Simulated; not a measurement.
Runs of the program on VS2. The structure is trigonal, space group P-3m1 (No. 164). Conventional cell: a = 3.270 Å, b = 3.270 Å, c = 5.933 Å, α = 90.00°, β = 90.00°, γ = 120.00°. V (site symmetry -3m) is surrounded by 6 S at 2.36 Å. S (site symmetry 3m) has 3 V at 2.36 Å as nearest neighbours. The cell is a database's computed one.

| task | level | cell | points for each segment of the path | gap on the mesh (eV) | pressure (GPa) | moment (μB) | relaxed volume (Å³/atom) | largest force (eV/Å) |
| --- | --- | --- | --- | --- | --- | --- | --- | --- |
| relaxation of cell and atoms | LDA | relaxed | - | none | 0.0 | 0.00 | (c) | - |
| relaxation of cell and atoms | PBEsol | relaxed | - | none | 0.0 | 0.00 | 16.25 | - |
| band structure | PBEsol | as given | 14 | none | (a) | (b) | - | 0.05 |
| band structure | LDA | as given | 14 | none | -8.5 | 0.35 | - | 0.24 |

Alike in all rows: potentials or basis built-in PAW; spin collinear, ferromagnetic start; k mesh 9 × 9 × 5; cutoff (eV) 420; smearing fermi-dirac 0.05 eV.

Q: Estimate the missing entries.

A: (a) -5.3; (b) 0.61; (c) 15.46.

Caveats: the PAW data sets come from PBE, with cores solved anew for the run's functional, which leaves a small shift of forces and pressure; the plane-wave basis is chosen anew once the cell has moved, so the energies of steps on either side of that aren't comparable (some runs); the starting moments weren't kept (some runs); this functional lacks dispersion, which binds the layers, so the pressure and a relaxed spacing across them are unreliable (some runs); the volume moved by over 15 % (some runs).

A gap of «none» marks a metal or a gap under the smearing width.

Runs at the PBE level aren't shown here.

Wall time of the runs with 3 atoms in the input: PBEsol band structure, 7.6 s; LDA band structure, 8.1 s; LDA cell relaxation, 18 s; PBEsol cell relaxation, 23 s. They ran on 2 threads of Intel Xeon Platinum 8175M (Skylake/Cascade Lake). Launch command: `dft run input.yaml --threads 2 --pin off --max-ram 5632MiB --backend cpu --events-out ev --progress --plain --runs-dir out`. This isn't a like-for-like benchmark. The hosts were shared, and the program was a development build.
